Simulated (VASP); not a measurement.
# ZrBr: work function with RPBE

ZrBr, a slab with vacuum:

```
CELL_PARAMETERS angstrom
3.53121 0.00000 0.00000
1.75347 3.06509 0.00000
0.00000 0.00000 30.76719
ATOMIC_POSITIONS crystal
Br 0.66496 0.66496 0.24377
Br 0.66235 0.66235 0.44207
Br 0.10740 0.10740 0.55793
Br 0.10479 0.10479 0.75623
Zr 0.33086 0.33086 0.30501
Zr 0.99645 0.99645 0.38083
Zr 0.77330 0.77330 0.61917
Zr 0.43889 0.43889 0.69499
```

| Quantity | Value |
| --- | --- |
| Program | VASP 6.6.1 |
| Task | work function |
| Functional | RPBE |
| Potentials or basis | VASP PAW PBE potentials, release 64 (Br, Zr_sv) |
| Cutoff | 520 eV |
| k mesh | 7 × 7 × 1 |
| Occupations | fermi-dirac, width 0.05 eV |
| Spin | no spin polarisation |
| Dipole correction | yes |
| Further INCAR settings | ALGO = Normal; EDIFF = 1e-06 |

```yaml
Largest_force: 0.247 eV/Å
Band_gap_on_the_k_mesh: none (metal or under the smearing width)
Work_function_of_the_upper_face: 3.42 eV
Work_function_of_the_lower_face: 3.42 eV
```

Forces in eV/Å, atoms in the order of the input:
```
Br  -0.003 -0.002 -0.247
Br   0.007  0.004  0.113
Br  -0.007 -0.004 -0.113
Br   0.003  0.002  0.247
Zr   0.000  0.000 -0.002
Zr   0.001  0.000 -0.010
Zr  -0.001  0.000  0.010
Zr   0.000  0.000  0.002
```

Levels at points of the mesh, in eV from the Fermi level:
```
           k point  band 34  band 35  band 36  band 37  band 38  band 39  band 40  band 41  band 42  band 43
(0.00, 0.00, 0.00)    -2.34    -1.89    -1.72     0.06     0.06     0.11     0.11     0.63     0.65     0.66
```

It took 5.2 min on 1 thread of Intel(R) Xeon(R) Platinum 8488C (Sapphire Rapids), with other jobs on the host, peak memory 0.57 GiB.

Caveat: the PAW data sets were made with another functional, which shifts forces and pressure a little.
